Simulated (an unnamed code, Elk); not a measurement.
Deep levels in LaAg

```
La Ag
1.0
     3.76000    0.00000    0.00000
     0.00000    3.76000    0.00000
     0.00000    0.00000    3.76000
La Ag
1 1
Direct
  0.50000 0.50000 0.50000
  0.00000 0.00000 0.00000
```

Atoms are numbered in the order listed.

The cell is COD entry 9008798, as deposited and not checked against the literature; nothing was relaxed.

Level of theory: Elk 11.2.3 with local patches, DFT, PBE, all-electron APW+lo, Dirac cores, scalar-relativistic bands.

Numerical set-up: a Γ-centred 8×8×8 k mesh, Fermi–Dirac smearing of 0.0272 eV, R·Kmax = 8 on the mean sphere radius, lmax = 10, no spin polarisation; local orbitals for empty d or f shells were added to the species files; the unnamed code's LAPW agrees with Elk's plain run of this crystal in finding no gap (where the two part, Elk's levels and gaps are left out).

Levels are Kohn–Sham eigenvalues in eV below the Fermi level. Cores are solved by the Dirac equation on point nuclei, without Breit or QED terms; the bands are scalar-relativistic. These are initial-state values: measured binding energies are usually larger (except deep s levels of the heaviest atoms), while splittings and shifts carry over better.

La1 (sphere radius 2.80 bohr, 54.58 e inside): 1s 38713.8, 2s 6155.0, 2p1/2 5804.2, 2p3/2 5391.1, 3s 1311.46, 3p1/2 1163.62, 3p3/2 1083.10, 3d3/2 824.29, 3d5/2 807.06, 4s 259.80, 4p1/2 205.42, 4p3/2 188.30, 4d3/2 99.19, 4d5/2 96.22
Ag2 (sphere radius 2.60 bohr, 46.01 e inside): 1s 25313.8, 2s 3724.4, 2p1/2 3460.8, 2p3/2 3285.5, 3s 680.95, 3p1/2 576.12, 3p3/2 545.17, 3d3/2 359.66, 3d5/2 353.43

Q: What are the spin–orbit splittings of the core shells of La1?

A: 2p 413.1 eV, 3p 80.5 eV, 3d 17.2 eV, 4p 17.1 eV, 4d 3.0 eV.

Wall time with 2 atoms in the input: unnamed code, 30 s on one thread (processor not recorded). Time covers all that its run computed. Some hosts were shared with other jobs. The unnamed code was a development build.
